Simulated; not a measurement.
What spin–orbit coupling does to the bands of Pa

```
Pa
1.0
    -1.97000    1.97000    1.62200
     1.97000   -1.97000    1.62200
     1.97000    1.97000   -1.62200
Pa
1
Direct
  0.00000 0.00000 0.00000
```

The conventional cell has a = 3.940 Å, b = 3.940 Å, c = 3.244 Å, α = 90.00°, β = 90.00°, γ = 90.00°. Pa (atom 1) is surrounded by 10 Pa at 3.22 to 3.24 Å.

The cell is COD entry 1537782, as deposited and not checked against the literature; nothing was relaxed.

Where the f shell is localised, expect the real compound to differ from this run without U.

Methods: DFT, PBE, all-electron LAPW, scalar-relativistic; DFT, PBE, all-electron LAPW, Dirac equation with spin-orbit coupling.

Settings: a Γ-centred 13×13×13 k mesh, Fermi–Dirac smearing of 0.05 eV, basis error target 0.5 meV/atom, no spin polarisation.

Levels between -6 and 2 eV, each run counted from its own valence-band top where it has a gap, else its Fermi level. Scalar levels are listed once for both spins; with the coupling every spinor state is counted. Levels near the edges of the range can cross them.

(1) At Γ (0.000, 0.000, 0.000) the scalar-relativistic levels are -4.62, -0.34 (×2), -0.13, 0.60, 1.84 (×2). What are they with spin–orbit coupling?

(2) At X (0.000, 0.000, 0.500) the scalar-relativistic levels are -3.02, -0.46, 0.24, 1.14, 1.21, 1.81, 1.91. What are they with spin–orbit coupling?

(3) At Z0 (-0.419, 0.581, 0.419) the scalar-relativistic levels are -3.69, -2.03, 0.42, 1.01 (×2), 1.24. What are they with spin–orbit coupling?

## Answers

(1) -4.63 (×2), -0.33 (×2), -0.31 (×2), -0.17 (×2), 0.61 (×2), 1.80 (×2).

(2) -3.05 (×2), -0.44 (×2), 0.25 (×2), 1.07 (×2), 1.14 (×2), 1.87 (×2).

(3) -3.72 (×2), -2.09 (×2), 0.43 (×2), 0.98 (×2), 1.00 (×2), 1.17 (×2).

Timing: of two timed runs behind this, the shorter took 20 s of wall time and the longer 3.8 min, on one thread (processor not recorded). The program was a development build.
